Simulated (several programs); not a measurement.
What each method gives for GeS2 (P4_2/nmc)

GeS2 (P4_2/nmc) from a database structure, relaxed with r2SCAN+rVV10 in the unnamed code, was computed with several methods. Space group P4_2/nmc (No. 137), tetragonal; a = 3.478 Å, c = 10.985 Å in the conventional setting, 22.15 Å³ an atom. Ge is surrounded by 4 S at 2.24 Å; S is surrounded by 2 Ge at 2.24 Å. No spin polarisation and no zero-point or thermal motion.

```cif
data_structure
_symmetry_space_group_name_H-M 'P4_2/nmc:1'
_symmetry_Int_Tables_number 137
_cell_length_a 3.4780
_cell_length_b 3.4780
_cell_length_c 10.9847
_cell_angle_alpha 90.000
_cell_angle_beta 90.000
_cell_angle_gamma 90.000
_cell_volume 132.87
loop_
_atom_site_label
_atom_site_type_symbol
_atom_site_symmetry_multiplicity
_atom_site_Wyckoff_symbol
_atom_site_fract_x
_atom_site_fract_y
_atom_site_fract_z
_atom_site_occupancy
Ge1 Ge 2 b 0.00000 0.00000 0.50000 1
S1 S 4 d 0.00000 0.50000 0.87192 1
```

Gaps and times are for a single point on this cell; volume and bulk modulus come from each method's own relaxation or energy curve at fixed shape, which is too stiff where a cell has free coordinates or axes. Times are rough, from shared hosts (Arm Neoverse V1; Arm Neoverse V2), and each method has its own mesh and cell size. A double dagger marks a value from a curve with shape and coordinates held. PM6 (MOPAC), PM7 (MOPAC), GFN1-xTB (tblite), GFN2-xTB (tblite) treat a cluster of cells at its zone centre, which samples few k points: where these miss a band edge, the gap comes out too large for that reason alone. Gaps from k meshes are read at a limited set of points (mesh, symmetry points, PBE's band edges), so each method's own least gap may be somewhat smaller. xTB and the PM methods were fitted mostly to molecules, and can miss a solid's gap by electronvolts. Minimal bases can be far off for gaps. Times of the plane-wave rungs are withheld (a dash), since they come from other jobs, hosts and meshes; the meshes of hybrids and Hartree-Fock don't converge their gaps to the digits shown. Curves at held shape can't give the bulk modulus of a layered or molecular crystal, so none is listed. GLLB-SC's gap includes the derivative discontinuity. d marks a direct gap, i an indirect one (no mark: not told apart), a dash a value that wasn't computed or didn't pass its checks.

```json
{"method": "PBE-D3(BJ)", "kind": "semilocal", "gap (eV)": "–", "own volume (Å³/atom)": "21.96", "bulk modulus (GPa)": "–", "atoms computed": "6", "processor time": "–"}
{"method": "r2SCAN+rVV10", "kind": "semilocal", "gap (eV)": "–", "own volume (Å³/atom)": "22.15", "bulk modulus (GPa)": "–", "atoms computed": "6", "processor time": "–"}
{"method": "PBE-D4", "kind": "semilocal", "gap (eV)": "–", "own volume (Å³/atom)": "21.88", "bulk modulus (GPa)": "–", "atoms computed": "6", "processor time": "–"}
{"method": "light PBE (260 eV, its own mesh)", "kind": "light plane-wave", "gap (eV)": "1.12 i", "own volume (Å³/atom)": "–", "bulk modulus (GPa)": "–", "atoms computed": "6", "processor time": "2 s"}
{"method": "GFN1-xTB (tblite)", "kind": "tight binding", "gap (eV)": "2.33", "own volume (Å³/atom)": "21.68‡", "bulk modulus (GPa)": "–", "atoms computed": "cluster", "processor time": "–"}
{"method": "GFN2-xTB (tblite)", "kind": "tight binding", "gap (eV)": "2.55", "own volume (Å³/atom)": "23.45‡", "bulk modulus (GPa)": "–", "atoms computed": "cluster", "processor time": "–"}
{"method": "PBE/SZV (CP2K)", "kind": "small basis", "gap (eV)": "1.43 i", "own volume (Å³/atom)": "23.22‡", "bulk modulus (GPa)": "–", "atoms computed": "6", "processor time": "–"}
{"method": "PBE", "kind": "semilocal", "gap (eV)": "1.13 i", "own volume (Å³/atom)": "–", "bulk modulus (GPa)": "–", "atoms computed": "6", "processor time": "–"}
{"method": "PBE/DZVP (CP2K)", "kind": "small basis", "gap (eV)": "1.05 i", "own volume (Å³/atom)": "23.18‡", "bulk modulus (GPa)": "–", "atoms computed": "6", "processor time": "–"}
{"method": "LDA", "kind": "semilocal", "gap (eV)": "0.90 i", "own volume (Å³/atom)": "–", "bulk modulus (GPa)": "–", "atoms computed": "6", "processor time": "–"}
{"method": "PM7 (MOPAC)", "kind": "semi-empirical", "gap (eV)": "4.76", "own volume (Å³/atom)": "20.63‡", "bulk modulus (GPa)": "–", "atoms computed": "cluster", "processor time": "–"}
{"method": "PM6 (MOPAC)", "kind": "semi-empirical", "gap (eV)": "6.43", "own volume (Å³/atom)": "–", "bulk modulus (GPa)": "–", "atoms computed": "cluster", "processor time": "–"}
{"method": "r2SCAN", "kind": "semilocal", "gap (eV)": "1.53 i", "own volume (Å³/atom)": "–", "bulk modulus (GPa)": "–", "atoms computed": "6", "processor time": "–"}
{"method": "GLLB-SC (GPAW)", "kind": "model potential", "gap (eV)": "2.32", "own volume (Å³/atom)": "–", "bulk modulus (GPa)": "–", "atoms computed": "6", "processor time": "–"}
{"method": "PBE+SOC", "kind": "semilocal", "gap (eV)": "1.13 i", "own volume (Å³/atom)": "–", "bulk modulus (GPa)": "–", "atoms computed": "6", "processor time": "–"}
{"method": "PBE0", "kind": "hybrid", "gap (eV)": "2.99 i", "own volume (Å³/atom)": "–", "bulk modulus (GPa)": "–", "atoms computed": "6", "processor time": "–"}
{"method": "HSE06", "kind": "hybrid", "gap (eV)": "2.27 i", "own volume (Å³/atom)": "–", "bulk modulus (GPa)": "–", "atoms computed": "6", "processor time": "–"}
{"method": "Hartree-Fock", "kind": "exact exchange", "gap (eV)": "9.16 i", "own volume (Å³/atom)": "–", "bulk modulus (GPa)": "–", "atoms computed": "6", "processor time": "–"}
{"method": "DDH-PBE0", "kind": "hybrid", "gap (eV)": "2.33 i", "own volume (Å³/atom)": "–", "bulk modulus (GPa)": "–", "atoms computed": "6", "processor time": "–"}
```

Against HSE06 (2.27 eV) the nearest gap at the points sampled is that of GLLB-SC (GPAW) (+0.05 eV) and the farthest that of Hartree-Fock (+6.89 eV). HSE06 is only a yardstick of convenience, and nearness to it can be luck.

Only the rows marked +SOC include spin-orbit coupling.
